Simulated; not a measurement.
All-electron card of NiTe

```
CELL_PARAMETERS angstrom
3.95700 0.00000 0.00000
-1.97850 3.42686 0.00000
0.00000 0.00000 5.35400
ATOMIC_POSITIONS crystal
Ni 0.00000 0.00000 0.00000
Ni 0.00000 0.00000 0.50000
Te 0.33333 0.66667 0.25000
Te 0.66667 0.33333 0.75000
```

Atom numbers follow the list: Ni1, Ni2, Te3, Te4.

The conventional cell has a = 3.957 Å, b = 3.957 Å, c = 5.354 Å, α = 90.00°, β = 90.00°, γ = 120.00°. Ni (atom 1) has 6 Te at 2.65 Å and 2 Ni at 2.68 Å as nearest neighbours. Around Te (atom 3) lie 6 Ni at 2.65 Å.

The cell is COD entry 9008906, as deposited and not checked against the literature; nothing was relaxed.

No spin–orbit coupling, which matters for the heavy atoms here.

Methods: DFT, PBE, all-electron LAPW, scalar-relativistic; DFT, PBE, PAW with the program's default frozen-core files, scalar-relativistic.

For LAPW: a Γ-centred 12×12×8 k mesh, Fermi–Dirac smearing of 0.08 eV, basis error target 1 meV/atom, spin-polarised from start moments Ni1 1.5, Ni2 1.5 μB (the moments died away, and the run ended non-magnetic). PAW takes a cutoff of 420 eV at this cell. The runs share mesh, smearing and spin set-up. Values come from LAPW unless marked.

* Löwdin charges (with 0.55 e of the cell spilling out of the atomic basis, so their sizes and signs hang on that basis): Ni1 0.40, Te3 -0.12 e
* Band gap: none: bands cross the Fermi level, a metal
* Pressure at this cell: 2.90 GPa
* Volume per atom: 122.5 bohr³

Problem. Bader charges (from the PAW run): what does the calculation give?

Solution. Ni1 +0.02, Te3 -0.02 e.

Problem. Density of states at the Fermi level (0.2 eV bin): what does the calculation give?

Solution. 2.03 states/eV per cell.

Problem. Predict this quantity. Stress xx, yy, zz (compression positive).

Solution. 3.88, 3.88, 0.94 GPa.

Of two timed runs behind this (inputs of 4 atoms), the shorter took 47 s of wall time and the longer 2.7 min, on one thread (processor not recorded). The program was a development build.
